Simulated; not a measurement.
A 5-atom cell of PbF4 started from a crystallographic database, relaxed with r2SCAN+rVV10, was run in a PAW code under altered settings. All numbers are computed, without spin polarisation but where a row says otherwise.

```
CELL_PARAMETERS angstrom
-2.13804 2.13804 3.85963
2.13804 -2.13804 3.85963
2.13804 2.13804 -3.85963
ATOMIC_POSITIONS crystal
Pb 0.00000 0.00000 0.00000
F 0.25547 0.25547 0.00000
F 0.74453 0.74453 0.00000
F 0.50000 0.00000 0.50000
F 0.00000 0.50000 0.50000
```

The base run's other keys:
```yaml
kpoints:
  mp_grid: { grid: [4, 4, 4] }
hamiltonian:
  xc: hse06
scf:
  occupations: { method: fixed }
  n_extra_bands: 5
```

It takes 18 iterations with 1365 plane waves at 420 eV and 13 k points, and leaves a mean stress of +0.59 GPa. The gap over this mesh is 3.838 eV. It ran on 4 threads of Arm Neoverse N1, with other jobs on the host.

Outcomes, with energy and stress as changes against the base:
```tsv
setting	outcome	ΔF (meV/atom)	Δ mean stress (GPa)	gap on the mesh (eV)	iterations	wall time
PBE hybrid, exx coeff 0.4, omega 0.3 1/Å	converged	–	-3.1	4.433	18	27 s
PBE hybrid, exx coeff 0.15, unscreened	converged	–	+2.3	3.660	16	22 s
basis.ecutwfc: 250	converged, warned	+2256	-4.3	3.854	19	14 s
```
A dash marks a value that wasn't obtained or can't be compared. Stress is positive in compression. The base took 27 s.

- PBE hybrid, exx coeff 0.4, omega 0.3 1/Å. That is 40 % exact exchange, screened with ω = 0.3 1/Å, against HSE06's 25 % screened at 0.208 1/Å. The mean stress moves by -3.1 GPa and the gap on the mesh by +0.595 eV (to 4.433). Totals of different functionals aren't comparable.
- PBE hybrid, exx coeff 0.15, unscreened. That is 15 % exact exchange, at all ranges, against HSE06's 25 % screened at 0.208 1/Å. The mean stress moves by +2.3 GPa and the gap on the mesh by -0.178 eV (to 3.660). Totals of different functionals aren't comparable.
- basis.ecutwfc: 250. 637 plane waves in place of 1365. The free energy moves by +2256 meV an atom, the mean stress by -4.3 GPa and the gap on the mesh by +0.016 eV (to 3.854). The basis is too small: these are errors of the cutoff. Warned: cutoff below recommended.

Spin-orbit coupling is left out; in compounds of Pb, Bi, Tl or Hg it can lower a gap by up to about 1 eV, split its edges or invert the bands.

The program warns that its thresholds are loose for a hybrid's stress.

The meshes of the hybrids are coarse, so their gaps aren't converged to the digits shown.
